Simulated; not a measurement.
# GaN (P1): a series of runs, part 2 of 2

Earlier steps stand in the parts before.

## (3) Relaxation of cell and atoms, PBEsol, target pressure 2 GPa, at which the enthalpy is minimised

Contents of input.yaml:

```yaml
crystal:
  lattice:
    - [0.17623388, 2.15390293, 2.11717751]
    - [2.4553356, 0.15892581, 2.13448558]
    - [2.47410687, 2.18998227, 0.14015453]
  atoms:
    - { symbol: Ga, position: [0.9615268, 0.00247052, 0.04859252] }
    - { symbol: "N", position: [0.7884732, 0.74752948, 0.70140748] }
hamiltonian:
  xc: pbesol
  pseudopotentials: { kind: paw }
kpoints:
  mp_grid: { grid: [11, 11, 11] }
scf:
  occupations: { method: fermi_dirac, width: 0.05 }
output:
  forces: true
  stress: true
  eigenvalues: true
relax:
  f_tol: 0.01
  max_steps: 40
  cell: { stress_tol: 0.05, p_target: 2.0 }
```

Potentials or basis: built-in PAW.

Run with:

```bash
$ dft run input.yaml --threads 2 --pin off --max-ram 5632MiB --backend cpu --events-out ev --progress --plain --runs-dir out
```

Wall time 3.3 min (2 threads of Intel Xeon at 2.50GHz (Skylake/Cascade Lake), shared host); peak memory 0.6 GiB.

It converged, with:

```yaml
Free_energy: -4122.8336 eV
Relaxed_volume: 11.26 Å³/atom
Relaxed_cell: a = 3.169 Å, b = 3.170 Å, c = 3.170 Å, α = 59.98°, β = 60.00°, γ = 60.01°
Space_group_after_relaxing_to_0.05_Å: F-43m (No. 216)
Energy_change_on_relaxing_the_enthalpy_is_what_falls: -745.5 meV/atom
Ionic_steps: 10
Pressure_after_relaxing: 2.0 GPa
Band_gap_on_the_k_mesh: 1.77 eV, direct
```

The path:
```csv
step,energy change (eV),largest force (eV/Å),volume (Å³)
1,0.0000,8.1436,20.37
2,-0.9115,4.3731,21.49
3,-1.3610,1.5656,21.95
4,-1.4652,0.0237,22.53
5,-1.4645,0.0043,22.36
6,-1.4646,0.0007,22.38
7,-1.4878,0.0088,22.38
8,-1.4904,0.0019,22.50
9,-1.4905,0.0001,22.52
10,-1.4910,0.0001,22.52
```

Final structure:
```
Ga N
1.0
     0.00013    2.24106    2.24081
     2.24202    0.00011    2.24078
     2.24203    2.24103    0.00009
Ga N
1 1
Direct
  0.00000 0.99999 0.00000
  0.75000 0.75001 0.75000
```

Levels at points of the mesh, in eV from the valence-band top:
```
           k point  band 7  band 8  band 9  band 10  band 11  band 12
(0.00, 0.00, 0.00)    0.00    0.00    0.00     1.77    10.30    10.30
```

Caveat: odd divisions of the mesh miss points on the zone boundary, where band edges often lie, so the gap on the mesh can be too wide; the plane-wave basis is chosen anew once the cell has moved, so the energies of steps on either side of that aren't comparable; the pressure holds a Pulay correction of +0.5 GPa for the finite cutoff; the PAW data sets come from PBE, with cores solved anew for the run's functional, which leaves a small shift of forces and pressure.

## (4) Relaxation of cell and atoms, PBEsol, target pressure 5 GPa, at which the enthalpy is minimised

Edit input.yaml of step 3 so:

```diff
@@ -22,2 +22,2 @@
   max_steps: 40
-  cell: { stress_tol: 0.05, p_target: 2.0 }
+  cell: { stress_tol: 0.05, p_target: 5.0 }
```

Potentials or basis: built-in PAW.

Run with:

```bash
$ dft run input.yaml --threads 2 --pin off --max-ram 5632MiB --backend cpu --events-out ev --progress --plain --runs-dir out
```

Log:

```text
Warning: RAYON_NUM_THREADS=2 ignored (pool sized by the plan → 2); use --threads N
Engine: dft, x86_64-unknown-linux-gnu
Pseudopotentials: kind: paw
Pseudopotential: Ga, paw, valence charge 13, recommended cutoff 420 eV (normal), Ga.paw
Pseudopotential: N, paw, valence charge 5, recommended cutoff 420 eV (normal), N.paw
Functional definition: PBEsol
  exchange = pbesol_x
  correlation = pbesol_c
Crystal: 2 atoms, lattice volume = 20.365 Å³
Basis set: ecut = 420 eV, 393 PW (Γ), exchange–correlation on 48×48×48 points (8 copies of the dense FFT grid, shifted against one another)
Bands: 13, of which v1, the nominal top of the filled ones, is band 9 counted from 1 (8 counted from 0)
Symmetry: 1 space group operations
Space group: P1 (ITA 1), of the structure as read, at distance tolerance 2.7e-5 Å
k-points: 666 of 1331 (time reversal used)
Non-local potential: Ga, projectors of the file, l = 0: 2, l = 1: 2, l = 2: 3, l = 3: 1
Non-local potential: N, projectors of the file, l = 0: 2, l = 1: 2, l = 2: 1
PAW form: soft (Blöchl's): semilocal exchange-correlation on the pseudo side does not see the compensation charge
PAW frozen core: Ga, regenerated for the run's functional, and the local potential with it (the file was generated under x = pbe(κ = 0.804, μ = 0.2195149727645171), c = pbe(β = 0.06672455060314922))
PAW frozen core: N, regenerated for the run's functional, and the local potential with it (the file was generated under x = pbe(κ = 0.804, μ = 0.2195149727645171), c = pbe(β = 0.06672455060314922))
PAW one-centre angular grid: Ga, 590 points (default); XC on 64 Gauss nodes
PAW one-centre angular grid: N, 110 points (default); XC on 64 Gauss nodes
Initial density: superposition of atomic densities (neutral atoms: chi_scale 0, normalization atom), corrected by the library's trained network
Initial wavefunctions: pseudopotential atomic-orbital guess
[... 137 lines left out ...]
  E_nonlocal   = 475.511894
  E_hartree    = 886.361289
  E_xc         = -128.121679
  E_vxc        = -134.418332  (∫ρ·V_xc dr)
  E_paw        = -2075.799617  (= ΣΔE_a)
  E_vpaw       = -436.720404  (= ΣTr[D̂ρ^β])
  E_aug_tail   = 0.000020  (compensation charges beyond the density's cutoff)
  E_ewald      = -1603.985938
  E_core_change = 0.891077  (= ΣΔE_core)
  E_smearing   = -0.000000  (= −TS)
  E_closure    = -0.000000  (closes the sum)
  Σ components = -4122.826435   (vs F -4122.826435, Δ=0.00e0)
--- Forces (eV/Å), atoms counted from 1 ---
  atom   1  Ga    -0.00008308    -0.00008544    -0.00006854
  atom   2  N      0.00008309     0.00008544     0.00006855
  max |Σ_I F_I| component: 1.72e-8 eV/Å
--- Stress (GPa, compression-positive) ---
        4.972635      -0.007193      -0.006456
       -0.007193       5.022209      -0.009280
       -0.006456      -0.009280       5.034855
  P = ⅓ Tr σ = 5.0099 GPa (50.099 kbar)
--- Band table (eV; the first three rows and the last of 666) ---
  k-point 0: bands = ["-6.2063", "-3.5256", "-3.5251", "-3.5250", "-3.1726", "-3.1725", "9.9913", "9.9933", "9.9939", "11.8532", "20.3852", "20.3867", "20.3875"]
  k-point 1: bands = ["-6.1080", "-3.5130", "-3.5126", "-3.4957", "-3.1739", "-3.1739", "9.0410", "9.8976", "9.8990", "12.5890", "19.9574", "20.5297", "20.5313"]
  k-point 2: bands = ["-5.8489", "-3.4826", "-3.4823", "-3.3738", "-3.1740", "-3.1740", "7.3828", "9.6594", "9.6612", "13.6006", "19.2181", "20.7912", "20.7923"]
  k-point 665: bands = ["-5.1738", "-3.4280", "-3.4111", "-3.1397", "-3.1268", "-1.8373", "2.8144", "8.4024", "8.8627", "15.2754", "18.2035", "20.4262", "20.6736"]
--- Relaxed structure (8 steps of the walk, 8 accepted, 2 SCFs on fresh bases) ---
  F+E_penalty+E_count = -4122.82643459 eV   max|allowed force component| = 8.544e-5 eV/Å   (the final SCF, on the basis selected at the relaxed cell)
  cell:  # Å, volume = 22.1865 Å³
    - [0.00012523539849858267, 2.23008640229699, 2.229847329458101]
    - [2.2309956803905315, 9.962010646069608e-5, 2.229813576689429]
    - [2.2310017460891984, 2.230053539431783, 8.775133417160408e-5]
  atoms:
    - { symbol: Ga, position: [0.9999984380024716, -4.603531449043352e-6, -3.3928310264608186e-6] }
    - { symbol: N, position: [0.7500015619975283, 0.7500046035314485, 0.7500033928310266] }
```

Run time: 3.9 min. Hardware: 2 threads of Intel Xeon at 2.50GHz (Skylake/Cascade Lake), shared host; peak memory 0.58 GiB.

What came out:

```yaml
Free_energy: -4122.8264 eV
Relaxed_volume: 11.09 Å³/atom
Relaxed_cell: a = 3.154 Å, b = 3.154 Å, c = 3.154 Å, α = 59.98°, β = 60.00°, γ = 60.01°
Space_group_after_relaxing_to_0.05_Å: F-43m (No. 216)
Energy_change_on_relaxing_the_enthalpy_is_what_falls: -741.9 meV/atom
Ionic_steps: 10
Pressure_after_relaxing: 5.0 GPa
Band_gap_on_the_k_mesh: 1.86 eV, direct
```

Step by step:
| step | energy change (eV) | largest force (eV/Å) | volume (Å³) |
| --- | --- | --- | --- |
| 1 | 0.0000 | 8.1436 | 20.37 |
| 2 | -0.9163 | 4.3751 | 21.36 |
| 3 | -1.3525 | 1.5650 | 21.64 |
| 4 | -1.4630 | 0.0199 | 22.25 |
| 5 | -1.4587 | 0.0038 | 22.06 |
| 6 | -1.4591 | 0.0008 | 22.07 |
| 7 | -1.4791 | 0.0080 | 22.07 |
| 8 | -1.4831 | 0.0012 | 22.18 |
| 9 | -1.4834 | 0.0000 | 22.19 |
| 10 | -1.4838 | 0.0001 | 22.19 |

Final structure:
```xyz
2
Lattice="0.0001 2.2301 2.2298 2.2310 0.0001 2.2298 2.2310 2.2301 0.0001" Properties=species:S:1:pos:R:3 pbc="T T T"
Ga    0.0001    2.2301    2.2298
N     3.3466    3.3452    3.3448
```

Caveat: odd divisions of the mesh miss points on the zone boundary, where band edges often lie, so the gap on the mesh can be too wide; the plane-wave basis is chosen anew once the cell has moved, so the energies of steps on either side of that aren't comparable; the pressure holds a Pulay correction of +0.5 GPa for the finite cutoff; the PAW data sets come from PBE, with cores solved anew for the run's functional, which leaves a small shift of forces and pressure.

## (5) The runs side by side

```csv
cell,target pressure (GPa),gap on the mesh (eV),pressure (GPa)
"relaxed from: all atoms moved at random, sigma 0.15 Å a component, cell strained at random, sigma 0.06",-,1.70,0.0
"relaxed to 2 GPa from: all atoms moved at random, sigma 0.15 Å a component, cell strained at random, sigma 0.06",2,1.77,2.0
"relaxed to 5 GPa from: all atoms moved at random, sigma 0.15 Å a component, cell strained at random, sigma 0.06",5,1.86,5.0
```

Alike in all rows: task relaxation of cell and atoms; level PBEsol; potentials or basis built-in PAW; no spin polarisation; k mesh 11 × 11 × 11; cutoff (eV) 420; smearing fermi-dirac 0.05 eV.

Caveats: odd divisions of the mesh miss points on the zone boundary, where band edges often lie, so the gap on the mesh can be too wide; the plane-wave basis is chosen anew once the cell has moved, so the energies of steps on either side of that aren't comparable; the PAW data sets come from PBE, with cores solved anew for the run's functional, which leaves a small shift of forces and pressure.

Total energies depend on the potentials used, so only differences within one code and one set of settings carry meaning.
